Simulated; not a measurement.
**HfPt: properties at the relaxed cell**

An exercise on one series of results from a longer session: the logs are not shown, and one member is left open.

Program: an electronic-structure code. Level of theory: DFT PBE, scalar-relativistic, plane waves, PAW. These are calculated values, not measurements.

2 further runs of the same task are left out: 2 set aside as unsound or not needed.

### The structure to begin with

The structure is cubic, space group Pm-3m (No. 221). Conventional cell: a = 3.335 Å, b = 3.335 Å, c = 3.335 Å, α = 90.00°, β = 90.00°, γ = 90.00°. Hf (site symmetry m-3m) has 8 Pt at 2.89 Å as nearest neighbours. Pt (site symmetry m-3m) is surrounded by 8 Hf at 2.89 Å.

Coordinates:

```xyz
2
Lattice="3.3346 0.0000 0.0000 0.0000 3.3346 0.0000 0.0000 0.0000 3.3346" Properties=species:S:1:pos:R:3 pbc="T T T"
Hf    0.0000    0.0000    0.0000
Pt    1.6673    1.6673    1.6673
```

This cell was relaxed beforehand with the same method: volume 18.54 Å³/atom, gap on the mesh none (metal).

Set-up of the first run:

Input file input.yaml:

```yaml
crystal:
  lattice:
    - [3.334645903, 0.0, 0.0]
    - [0.0, 3.334645903, 0.0]
    - [0.0, 0.0, 3.334645903]
  atoms:
    - { symbol: Hf, position: [0.0, 0.0, 0.0] }
    - { symbol: Pt, position: [0.5, 0.5, 0.5] }
basis:
  ecutwfc: 420
kpoints:
  mp_grid: { grid: [12, 12, 12] }
  band_path:
    path:
      - [[0.0, 0.0, 0.0], [0.0, 0.5, 0.0], [0.5, 0.5, 0.0], [0.0, 0.0, 0.0], [0.5, 0.5, 0.5], [0.0, 0.5, 0.0]]
      - [[0.5, 0.5, 0.5], [0.5, 0.5, 0.0]]
    npoints: 14
hamiltonian:
  xc: pbe
scf:
  occupations: { method: gaussian, width: 0.1 }
output:
  forces: true
  stress: true
  eigenvalues: true
  populations: true
  dos: { projected: true, de: 0.02, nscf_kmesh: { grid: [18, 18, 18] } }
  bader: true
```

Steps of the session up to this table: Electronic structure at the relaxed geometry; Back to the database's cell; The cell scaled to 0.97 of its volume; The cell scaled to 1.03 of its volume; The cell scaled to 0.94 of its volume; The cell scaled to 1.06 of its volume; Volume × 0.91; The cell scaled to 1.10 of its volume; Point at V/V0 = 0.88.

One table of the session follows, with a row left open; its other results are not shown here.

It belongs to the step «Fit of the equation of state». 

```
volume (Å³/atom)  energy above the lowest point (meV/atom)  pressure (GPa)
          16.316                                     186.2           30.03
          16.872                                      98.6           20.59
          17.428                                         ?               ?
          17.984                                       9.7            5.78
          18.540                                       0.0            0.00
          19.097                                       8.8           -4.92
          19.653                                      33.5           -9.09
          20.394                                      86.7          -13.70
```

Estimate the missing values for volume (Å³/atom) = 17.428.

Worked estimate for «energy above the lowest point (meV/atom)». A straight line through the neighbours (16.872, 98.6) and (17.984, 9.7) gives 98.6 + (9.7 − 98.6) × (17.428 − 16.872) / (17.984 − 16.872) = 54.1; a parabola fitted to 4 rows on both sides gives 41.2.

As computed: energy above the lowest point (meV/atom): 41.3; pressure (GPa): 12.57. In «energy above the lowest point (meV/atom)» the line misses by +12.8 and the parabola by -0.1.

Wall times with 2 atoms in the input, where recorded: PBE single point (9 runs), 3.9 to 17 s each on one thread (processor not recorded); PBE cell relaxation, 9.7 s on 2 threads of Arm Neoverse V1. This isn't a like-for-like benchmark. Some hosts were shared, and the program was a development build.
